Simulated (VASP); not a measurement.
# RbCl (Pm-3m) in VASP: single point with PBEsol

Aim: the single point of RbCl with PBEsol.

Everything below comes from runs of VASP 6.6.1. Logs are shortened: lines on timing, memory, paths and dates and some standing lists are left out, and cuts for length are marked.

## 1. The crystal as given

The structure is cubic, space group Pm-3m (No. 221). The conventional cell has a = 3.936 Å, b = 3.936 Å, c = 3.936 Å, α = 90.00°, β = 90.00°, γ = 90.00°. Around Rb (site symmetry m-3m) lie 8 Cl at 3.41 Å. Cl (site symmetry m-3m) has 8 Rb at 3.41 Å as nearest neighbours.

Measurements of this composition are mostly on another form, of space group No. 225.

## 2. Single point, PBEsol

The input, INCAR:

```
SYSTEM = RbCl
PREC     = Accurate       ! precision mode
ENCUT    = 520            ! plane-wave cutoff, eV
EDIFF    = 1E-6           ! SCF threshold, eV
ISMEAR   = 0              ! smearing method
SIGMA    = 0.05           ! smearing width, eV
LREAL    = .FALSE.        ! projectors in reciprocal space
LASPH    = .TRUE.         ! aspherical terms in the spheres
NELM     = 100            ! most SCF steps
ALGO     = Normal         ! electronic algorithm
ISIF     = 2              ! what is computed and relaxed
LWAVE    = .FALSE.        ! write WAVECAR
LCHARG   = .TRUE.         ! write CHGCAR
GGA      = PS             ! functional
LELF     = .TRUE.         ! ELF
LVHAR    = .TRUE.       
NBANDS   = 15             ! bands
```

The input, KPOINTS:

```
Automatic mesh
0
G
  6 6 6
  0 0 0
```

The input, POSCAR:

```
RbCl
1.0
    3.9359705100      0.0000000000      0.0000000000
    0.0000000000      3.9359705100      0.0000000000
    0.0000000000      0.0000000000      3.9359705100
Rb Cl
1 1
Direct
    0.0000000000      0.0000000000      0.0000000000
    0.5000000000      0.5000000000      0.5000000000
```

Potentials or basis: VASP PAW PBE potentials, release 64 (Rb_sv, Cl).

Command:

```
$ cat potpaw_PBE.64/Rb_sv/POTCAR potpaw_PBE.64/Cl/POTCAR > POTCAR
$ mpirun -np 1 vasp_std > vasp.out
```

OUTCAR:

```text
SYSTEM = RbCl
   PREC = Accurate
   ENCUT = 520
   EDIFF = 1E-6
   ISMEAR = 0
   LREAL = .FALSE.
   LASPH = .TRUE.
   NELM = 100
   ISIF = 2
   GGA = PS

 ion  position               nearest neighbor table
   1  0.000  0.000  0.000-   2 3.41   2 3.41   2 3.41   2 3.41   2 3.41   2 3.41   2 3.41   2 3.41

   2  0.500  0.500  0.500-   1 3.41   1 3.41   1 3.41   1 3.41   1 3.41   1 3.41   1 3.41   1 3.41

  LATTYP: Found a simple cubic cell.
 ALAT       =     3.9359705100

  Lattice vectors:

 A1 = (   3.9359705100,   0.0000000000,   0.0000000000)
 A2 = (   0.0000000000,   3.9359705100,   0.0000000000)
 A3 = (   0.0000000000,   0.0000000000,   3.9359705100)

Analysis of symmetry for initial positions (statically):
=====================================================================
 Subroutine PRICEL returns:
 Original cell was already a primitive cell.

 Routine SETGRP: Setting up the symmetry group for a
 simple cubic supercell.

 Subroutine GETGRP returns: Found 48 space group operations
 (whereof 48 operations were pure point group operations)
 out of a pool of 48 trial point group operations.

The static configuration has the point symmetry O_h .

Analysis of symmetry for dynamics (positions and initial velocities):
=====================================================================
 Subroutine PRICEL returns:
 Original cell was already a primitive cell.

 Routine SETGRP: Setting up the symmetry group for a
 simple cubic supercell.

 Subroutine GETGRP returns: Found 48 space group operations
 (whereof 48 operations were pure point group operations)
 out of a pool of 48 trial point group operations.

The dynamic configuration has the point symmetry O_h .

 Subroutine INISYM returns: Found 48 space group operations
 (whereof 48 operations are pure point group operations),
 and found     1 'primitive' translations

----------------------------------------------------------------------------------------

                                     Primitive cell

  volume of cell :      60.9755

  direct lattice vectors                    reciprocal lattice vectors
     3.935970510  0.000000000  0.000000000     0.254066944  0.000000000  0.000000000
     0.000000000  3.935970510  0.000000000     0.000000000  0.254066944  0.000000000
     0.000000000  0.000000000  3.935970510     0.000000000  0.000000000  0.254066944

  length of vectors
     3.935970510  3.935970510  3.935970510     0.254066944  0.254066944  0.254066944

  position of ions in fractional coordinates (direct lattice)
     0.000000000  0.000000000  0.000000000
[... 86 lines left out ...]
   EMIN   =  10.00;   EMAX   =-10.00  energy-range for DOS
   EFERMI =   0.00;   METHOD = LEGACY
   ISMEAR =     0;   SIGMA  =   0.05  broadening in eV -4-tet -1-fermi 0-gaus
   EFERMI_NEDOS =   21; number of points for ismear=-14 and -15
   IALGO  =     38    algorithm
   IMIX   =      4    mixing-type and parameters
     AMIX     =   0.40;   BMIX     =  1.00
     AMIX_MAG =   1.60;   BMIX_MAG =  1.00
  volume/ion in A,a.u.               =      30.49       205.74
  Fermi-wavevector in a.u.,A,eV,Ry     =   1.048085  1.980593 14.945745  1.098481
  Thomas-Fermi vector in A             =   2.182992
   LORBIT       =      0    0 simple, 1 ext, 2 COOP (PROOUT), +10 PAW based schemes
   GGA     = PS    functional components
   LHFCALC =     F    Hartree Fock is set to
   AEXX    =    0.0000 exact exchange contribution
   IVDW    =     0    specifies the selected vdW correction
   LEPSILON=     F    determine dielectric tensor
   LRPA    =     F    only Hartree local field effects (RPA)
 non-spin polarized calculation
 Gauss-broadening in eV      SIGMA  =   0.05
  energy-cutoff  :      520.00
  volume of cell :       60.98
 maximum number of plane-waves:      1662
 NGX is ok and might be reduce to    30
   NGX = 15   NGY = 15   NGZ = 15

 number of electron      15.9999996 magnetization

 Free energy of the ion-electron system (eV)
  ---------------------------------------------------
  ext. energy  EPLUGINS =         0.00000000
  ---------------------------------------------------
  free energy    TOTEN  =        -6.82233751 eV

  energy without entropy =       -6.82233751  energy(sigma->0) =       -6.82233751

 E-fermi :  -0.4944     XC(G=0):  -8.3637

 val. band max:       -0.8292054654   @ k =   0.5000   0.5000   0.0000
 cond. band min:       3.9418771575   @ k =   0.0000   0.0000   0.0000
 fundamental gap:      4.7710826229
 Fermi energy:        -0.4944469846

 k-point     1 :       0.0000    0.0000    0.0000
  band No.  band energies     occupation
      1     -25.3190      2.00000
      2     -13.2006      2.00000
      3      -9.2453      2.00000
      4      -9.2453      2.00000
      5      -9.2453      2.00000
      6      -0.9249      2.00000
      7      -0.9249      2.00000
      8      -0.9249      2.00000
      9       3.9419      0.00000
     10       5.2780      0.00000
     11       5.2780      0.00000
     12      10.1178      0.00000
     13      10.1178      0.00000
     14      10.1178      0.00000
[... 329 lines left out ...]
      2     -12.8840      2.00000
      3      -9.5756      2.00000
      4      -9.5756      2.00000
      5      -9.5756      2.00000
      6      -2.0796      2.00000
      7      -2.0796      2.00000
      8      -2.0796      2.00000
      9       8.7047      0.00000
     10       8.7047      0.00000
     11       8.7047      0.00000
     12       8.8278      0.00000
     13       8.8278      0.00000
     14       8.8278      0.00000
     15      12.6066      0.00000

------------------------ aborting loop because EDIFF is reached ----------------------------------------

  FORCE on cell =-STRESS in cart. coord.  units (eV):
  Direction    XX          YY          ZZ          XY          YZ          ZX
  --------------------------------------------------------------------------------------
  -------------------------------------------------------------------------------------
  Total       -0.2504383     -0.2504383     -0.2504383     -0.0000000     -0.0000000      0.0000000
  in kB       -6.5804542     -6.5804542     -6.5804542     -0.0000000     -0.0000000      0.0000000
  external PRESSURE =      -6.5804542 kB  Pullay stress =       0.0000000 kB

 VOLUME and BASIS-vectors are now :
 -----------------------------------------------------------------------------
  energy-cutoff  :      520.00
  volume of cell :       60.98
      direct lattice vectors                 reciprocal lattice vectors
     3.935970510  0.000000000  0.000000000     0.254066944  0.000000000  0.000000000
     0.000000000  3.935970510  0.000000000     0.000000000  0.254066944  0.000000000
     0.000000000  0.000000000  3.935970510     0.000000000  0.000000000  0.254066944

 POSITION                                       TOTAL-FORCE (eV/Angst)
 -----------------------------------------------------------------------------------
      0.00000      0.00000      0.00000         0.000000      0.000000      0.000000
      1.96799      1.96799      1.96799         0.000000      0.000000      0.000000
 -----------------------------------------------------------------------------------
    total drift:                                0.000000      0.000000     -0.000000

  FREE ENERGIE OF THE ION-ELECTRON SYSTEM (eV)
  ---------------------------------------------------
  free  energy   TOTEN  =        -6.8223375148 eV

  energy  without entropy=       -6.8223375148  energy(sigma->0) =       -6.82233751
```

stdout:

```text
POSCAR found type information on POSCAR RbCl
 POSCAR found :  2 types and       2 ions
 scaLAPACK will be used
 -----------------------------------------------------------------------------
|                                                                             |
|                                                                             |
|     You enforced a specific xc type in the INCAR file but a different       |
|     I HOPE YOU KNOW WHAT YOU ARE DOING!                                     |
|                                                                             |
 -----------------------------------------------------------------------------

 LDA part: xc-table for (Slater+PW92), standard interpolation
 POSCAR, INCAR and KPOINTS ok, starting setup
 FFT: planning ... GRIDC
 FFT: planning ... GRID_SOFT
 FFT: planning ... GRID
 WAVECAR not read
 entering main loop
```

Run time: 7.6 s. Hardware: 1 thread of Intel Xeon 6975P-C (Granite Rapids), shared host; peak memory 0.17 GiB.

What came out:

```yaml
Free_energy: -6.8223 eV
Pressure: -0.7 GPa
Band_gap_on_the_k_mesh: 4.77 eV, indirect (least direct gap 4.87 eV)
```

Caveat: the PAW data sets were made with another functional, which shifts forces and pressure a little.
